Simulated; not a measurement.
SF6 on a (100) slab of MgO (Fm-3m (No. 225)), 4 planes, outer planes MgO (top) and MgO (bottom), 1 a cell of 35.4 Å², relaxed and still whole (its atoms last):

```yaml
crystal:
  lattice:
    - [5.95062, 0.00000, 0.00000]
    - [0.00000, 5.95062, 0.00000]
    - [0.00000, 0.00000, 27.47158]
  atoms:
    - { symbol: Mg, position: [0.25000, 0.25000, 0.29121] }
    - { symbol: Mg, position: [0.25000, 0.75000, 0.29121] }
    - { symbol: Mg, position: [0.75000, 0.25000, 0.29121] }
    - { symbol: Mg, position: [0.75000, 0.75000, 0.29121] }
    - { symbol: O, position: [0.50000, 0.50000, 0.29121] }
    - { symbol: O, position: [0.50000, 0.00000, 0.29121] }
    - { symbol: O, position: [0.00000, 0.50000, 0.29121] }
    - { symbol: O, position: [0.00000, 0.00000, 0.29121] }
    - { symbol: Mg, position: [0.50000, 0.50000, 0.36779] }
    - { symbol: Mg, position: [0.50000, 0.00000, 0.36779] }
    - { symbol: Mg, position: [0.00000, 0.50000, 0.36779] }
    - { symbol: Mg, position: [0.00000, 0.00000, 0.36779] }
    - { symbol: O, position: [0.75000, 0.75000, 0.36779] }
    - { symbol: O, position: [0.75000, 0.25000, 0.36779] }
    - { symbol: O, position: [0.25000, 0.75000, 0.36779] }
    - { symbol: O, position: [0.25000, 0.25000, 0.36779] }
    - { symbol: Mg, position: [0.75000, 0.75000, 0.44459] }
    - { symbol: Mg, position: [0.75000, 0.25000, 0.44470] }
    - { symbol: Mg, position: [0.25000, 0.75000, 0.44470] }
    - { symbol: Mg, position: [0.25000, 0.25000, 0.44462] }
    - { symbol: O, position: [0.00019, 0.00019, 0.44443] }
    - { symbol: O, position: [0.00019, 0.49981, 0.44443] }
    - { symbol: O, position: [0.49981, 0.00019, 0.44443] }
    - { symbol: O, position: [0.49981, 0.49981, 0.44443] }
    - { symbol: Mg, position: [0.00006, 0.00007, 0.52071] }
    - { symbol: Mg, position: [0.00007, 0.49994, 0.52071] }
    - { symbol: Mg, position: [0.49993, 0.00006, 0.52071] }
    - { symbol: Mg, position: [0.49994, 0.49993, 0.52071] }
    - { symbol: O, position: [0.25000, 0.25000, 0.52258] }
    - { symbol: O, position: [0.25000, 0.75000, 0.52275] }
    - { symbol: O, position: [0.75000, 0.25000, 0.52275] }
    - { symbol: O, position: [0.75000, 0.75000, 0.52181] }
    - { symbol: S, position: [0.75000, 0.75000, 0.68314] }
    - { symbol: F, position: [0.75000, 0.75000, 0.74117] }
    - { symbol: F, position: [0.75000, 0.75000, 0.62498] }
    - { symbol: F, position: [0.98332, 0.61717, 0.68310] }
    - { symbol: F, position: [0.51668, 0.88283, 0.68310] }
    - { symbol: F, position: [0.88283, 0.98332, 0.68310] }
    - { symbol: F, position: [0.61717, 0.51668, 0.68310] }
```

These are results of DFT PBE+D3(BJ), scalar-relativistic, plane waves, PAW, not measurements. Cutoff 420 eV; k points 3×3×1 on the computed 39-atom cell (Γ-centred); Gaussian smearing, width 0.05 eV; no spin polarisation. The cell repeats along c with a dipole correction in the vacuum.

It binds with 0.21 eV a molecule against the clean slab and the free molecule (no zero-point or thermal terms); its shortest contact is F–O 2.83 Å. Take first-order desorption with no barrier to adsorption, no reaction on the face and an assumed prefactor of 10^13 s⁻¹.

(1) How long does a molecule stay at 300 K?

(2) Where does its peak lie in a desorption experiment heated at 1 K/s?

(3) Is this physisorption or chemisorption?

The clean reference is an ideal cut relaxed in this small cell. Real faces with dangling bonds reconstruct or are passivated, and a lower clean face would weaken the binding, shorten τ and lower T_p.

Results:

(1) τ = ν⁻¹·exp(E/k_BT) with k_BT = 0.0259 eV: E/k_BT = 8.1, so τ ≈ 3×10^-10 s. At about one hit a site a second (10⁻⁶ mbar) the coverage is near τ × 1 s⁻¹, so a layer needs more than atmospheric pressure.

(2) The peak obeys E/(k_B·T_p²) = (ν/β)·exp(−E/k_BT_p). Solving gives T_p ≈ 79 K (E/k_BT_p = 30.9). An error of 0.1 eV in E moves it by about 38 K, and larger molecules have larger prefactors, which lowers it.

(3) The tightest contact, F–Mg 3.55 Å, is 1.80 times the sum of covalent radii, and deformation and lateral interaction add up to -0.04 eV; under 0.01 e cross the plane between them. This is physisorption.

Wall-clock times, where recorded: PBE+D3(BJ) cell relaxation (2 atoms), 1.9 s; PBE+D3(BJ) single point (3 runs, 7 to 39 atoms), 2.1 to 19 s each; PBE+D3(BJ) relaxation (4 runs, 7 to 39 atoms), 11 s to 4 min each. They ran on 4 threads of Arm Neoverse V2 or Intel Xeon 6975P-C (Granite Rapids). Launch command of the longest: `dft run input.yaml --threads 4 --pin off --max-ram 10240MiB --backend cpu --events-out ev --progress --plain --runs-dir out`. The times give a sense of scale, and aren't a controlled comparison. The hosts were shared, and the program was a development build.
